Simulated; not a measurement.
# PbS (Galena) (Fm-3m): a series of runs, part 2 of 2

## (5) Relaxation of cell and atoms, RPBE+D4

The input, input.yaml:

```yaml
crystal:
  lattice:
    - [0.0, 2.96575, 2.96575]
    - [2.96575, 0.0, 2.96575]
    - [2.96575, 2.96575, 0.0]
  atoms:
    - { symbol: Pb, position: [0.0, 0.0, 0.0] }
    - { symbol: S, position: [0.5, 0.5, 0.5] }
hamiltonian:
  xc: rpbe
  pseudopotentials: { kind: paw }
  dispersion: d4
kpoints:
  mp_grid: { grid: [8, 8, 8] }
scf:
  occupations: { method: fermi_dirac, width: 0.05 }
output:
  forces: true
  stress: true
relax:
  f_tol: 0.01
  max_steps: 40
  cell: { stress_tol: 0.05 }
```

Potentials or basis: built-in PAW.

Launch:

```
$ dft run input.yaml --threads 2 --pin off --max-ram 5632MiB --backend cpu --events-out ev --progress --plain --runs-dir out
```

The log of the run:

```text
Warning: RAYON_NUM_THREADS=2 ignored (pool sized by the plan → 2); use --threads N
Engine: dft, aarch64-unknown-linux-gnu
Pseudopotentials: kind: paw
Pseudopotential: Pb, paw, valence charge 14, recommended cutoff 420 eV (normal), Pb.paw
Pseudopotential: S, paw, valence charge 6, recommended cutoff 420 eV (normal), S.paw
Functional definition: RPBE
  parameter kappa = 0.804
  parameter beta = 0.06672455060314922
  exchange = rpbe_x(kappa = kappa, mu = beta*pi^2/3)
  correlation = pbe_c(beta = beta)
Crystal: 2 atoms, lattice volume = 52.172 Å³
Basis set: ecut = 420 eV, 965 PW (Γ), exchange–correlation on 60×60×60 points (8 copies of the dense FFT grid, shifted against one another)
Bands: 14, of which v1, the nominal top of the filled ones, is band 10 counted from 1 (9 counted from 0)
Symmetry: 48 space group operations
Space group: Fm-3m (ITA 225), of the structure as read, at distance tolerance 3.7e-5 Å
k-points: 29 of 512
Non-local potential: Pb, projectors of the file, l = 0: 2, l = 1: 2, l = 2: 2, l = 3: 2
Non-local potential: S, projectors of the file, l = 0: 2, l = 1: 2, l = 2: 2
PAW form: soft (Blöchl's): semilocal exchange-correlation on the pseudo side does not see the compensation charge
[... 79 lines left out ...]
  E_xc         = -319.254471
  E_vxc        = -220.281788  (∫ρ·V_xc dr)
  E_paw        = -11021.674455  (= ΣΔE_a)
  E_vpaw       = -334.734425  (= ΣTr[D̂ρ^β])
  E_aug_tail   = 0.000054  (compensation charges beyond the density's cutoff)
  E_ewald      = -1510.609814
  E_disp       = -1.418663  (pairwise vdW)
  E_core_change = 0.041508  (= ΣΔE_core)
  E_smearing   = -0.000077  (= −TS)
  E_closure    = 0.000000  (closes the sum)
  Σ components = -12829.688247   (vs F -12829.688247, Δ=0.00e0)
--- Forces (eV/Å), atoms counted from 1 ---
  atom   1  Pb    -0.00000000     0.00000000    -0.00000000
  atom   2  S      0.00000000    -0.00000000     0.00000000
  max |Σ_I F_I| component: 1.26e-29 eV/Å
--- Stress (GPa, compression-positive) ---
       -0.003104      -0.000000      -0.000000
       -0.000000      -0.003104      -0.000000
       -0.000000      -0.000000      -0.003104
  P = ⅓ Tr σ = -0.0031 GPa (-0.031 kbar)
--- Relaxed structure (3 steps of the walk, 3 accepted, 1 SCFs on fresh bases) ---
  F+E_penalty+E_count = -12829.68824734 eV   max|allowed force component| = 9.466e-30 eV/Å   (the final SCF, on the basis selected at the relaxed cell)
  cell:  # Å, volume = 52.4566 Å³
    - [-2.5476860164477946e-34, 2.971142322850605, 2.971142322850605]
    - [2.971142322850605, 1.1464587074015075e-34, 2.971142322850605]
    - [2.971142322850605, 2.971142322850605, 5.095372032895589e-34]
  atoms:
    - { symbol: Pb, position: [-5.918924040125175e-37, 6.764484617299318e-37, 1.5220090389031517e-36] }
    - { symbol: S, position: [0.49999999999999994, 0.49999999999999994, 0.49999999999999994] }
```

Run time: 3.2 s. Hardware: 2 threads of Arm Neoverse V1, shared host; peak memory 0.32 GiB.

What came out:

```yaml
Free_energy: -12829.6882 eV
Relaxed_volume: 26.23 Å³/atom
Relaxed_cell: a = 4.202 Å, b = 4.202 Å, c = 4.202 Å, α = 60.00°, β = 60.00°, γ = 60.00°
Space_group_after_relaxing_to_0.05_Å: Fm-3m (No. 225)
Energy_gained_by_relaxing: 0.1 meV/atom
Ionic_steps: 4
Pressure_after_relaxing: 0.0 GPa
Band_gap_on_the_k_mesh: 0.47 eV
```

Step by step:
```csv
step,energy change (eV),largest force (eV/Å),volume (Å³)
1,0.0000,0.0000,52.17
2,-0.0002,0.0000,52.59
3,-0.0002,0.0000,52.46
4,-0.0003,0.0000,52.46
```

Final structure:
```cif
data_structure
_symmetry_space_group_name_H-M 'P 1'
_symmetry_Int_Tables_number 1
_cell_length_a 4.2018
_cell_length_b 4.2018
_cell_length_c 4.2018
_cell_angle_alpha 60.000
_cell_angle_beta 60.000
_cell_angle_gamma 60.000
_cell_volume 52.46
loop_
_atom_site_label
_atom_site_type_symbol
_atom_site_fract_x
_atom_site_fract_y
_atom_site_fract_z
_atom_site_occupancy
Pb1 Pb 0.00000 0.00000 0.00000 1
S1 S 0.50000 0.50000 0.50000 1
```

Caveat: the plane-wave basis is chosen anew once the cell has moved, so the energies of steps on either side of that aren't comparable; spin-orbit coupling is left out, which as a rule narrows the gap of such compounds by several tenths of an eV; the PAW data sets come from PBE, with cores solved anew for the run's functional, which leaves a small shift of forces and pressure.

## (6) Relaxation of cell and atoms, revPBE+D3(BJ)

input.yaml: that of step 5 with these lines changed.

```diff
@@ -9,5 +9,5 @@
 hamiltonian:
-  xc: rpbe
+  xc: revpbe
   pseudopotentials: { kind: paw }
-  dispersion: d4
+  dispersion: d3bj
 kpoints:
@@ -19,2 +19,6 @@
   stress: true
+  write_density: true
+  write_potential: true
+  elf: true
+  volumetric_format: npy
 relax:
```

Potentials or basis: built-in PAW.

Launch:

```
$ dft run input.yaml --threads 2 --pin off --max-ram 5632MiB --backend cpu --events-out ev --progress --plain --runs-dir out
```

Run time: 3.3 s. Hardware: 2 threads of Arm Neoverse V1, shared host; peak memory 0.33 GiB.

Results (log left out):

```yaml
Free_energy: -12824.1933 eV
Relaxed_volume: 25.90 Å³/atom
Relaxed_cell: a = 4.184 Å, b = 4.184 Å, c = 4.184 Å, α = 60.00°, β = 60.00°, γ = 60.00°
Space_group_after_relaxing_to_0.05_Å: Fm-3m (No. 225)
Energy_gained_by_relaxing: 0.2 meV/atom
Ionic_steps: 4
Pressure_after_relaxing: 0.0 GPa
Band_gap_on_the_k_mesh: 0.40 eV, direct
```

Step by step:
| step | energy change (eV) | largest force (eV/Å) | volume (Å³) |
| --- | --- | --- | --- |
| 1 | 0.0000 | 0.0000 | 52.17 |
| 2 | -0.0004 | 0.0000 | 51.60 |
| 3 | -0.0005 | 0.0000 | 51.80 |
| 4 | -0.0005 | 0.0000 | 51.80 |

Final structure:
```
Pb S
1.0
     0.00000    2.95869    2.95869
     2.95869    0.00000    2.95869
     2.95869    2.95869    0.00000
Pb S
1 1
Direct
  0.00000 0.00000 0.00000
  0.50000 0.50000 0.50000
```

Levels at points of the mesh, in eV from the valence-band top:
```
             k point  band 6  band 7  band 8  band 9  band 10  band 11  band 12  band 13  band 14
  (0.00, 0.00, 0.00)  -13.67   -6.00   -2.24   -2.24    -2.24     5.26     5.26     5.26     6.70
 (0.00, 0.00, -0.50)  -12.43   -8.88   -1.84   -1.84     0.00     0.40     1.96     1.96     8.76
(0.00, -0.50, -0.50)  -11.98   -7.19   -5.26   -3.50    -3.50     3.88     5.64     5.74     5.74
```

Caveat: the plane-wave basis is chosen anew once the cell has moved, so the energies of steps on either side of that aren't comparable; spin-orbit coupling is left out, which as a rule narrows the gap of such compounds by several tenths of an eV; the PAW data sets come from PBE, with cores solved anew for the run's functional, which leaves a small shift of forces and pressure. A k mesh can miss the band edges.

## (7) Overview

| level | gap on the mesh (eV) | pressure (GPa) | relaxed volume (Å³/atom) |
| --- | --- | --- | --- |
| PBEsol+D3(BJ) | - | 0.0 | 24.78 |
| PBEsol+D4 | - | 0.0 | 25.15 |
| RPBE+D3(BJ) | - | 0.0 | 21.74 |
| RPBE+D4 | 0.47 | 0.0 | 26.23 |
| revPBE+D3(BJ) | 0.40 | 0.0 | 25.90 |

Alike in all rows: task relaxation of cell and atoms; potentials or basis built-in PAW; no spin polarisation; cell relaxed; k mesh 8 × 8 × 8; cutoff (eV) 420; smearing fermi-dirac 0.05 eV.

Caveats: the plane-wave basis is chosen anew once the cell has moved, so the energies of steps on either side of that aren't comparable; the PAW data sets come from PBE, with cores solved anew for the run's functional, which leaves a small shift of forces and pressure; spin-orbit coupling is left out, which as a rule narrows the gap of such compounds by several tenths of an eV (some runs); the volume moved by over 15 % (some runs); the volume moved by -17 % from the deposited cell, more than functionals usually miss (some runs).

Absolute energies hang on the potentials; compare differences alone.
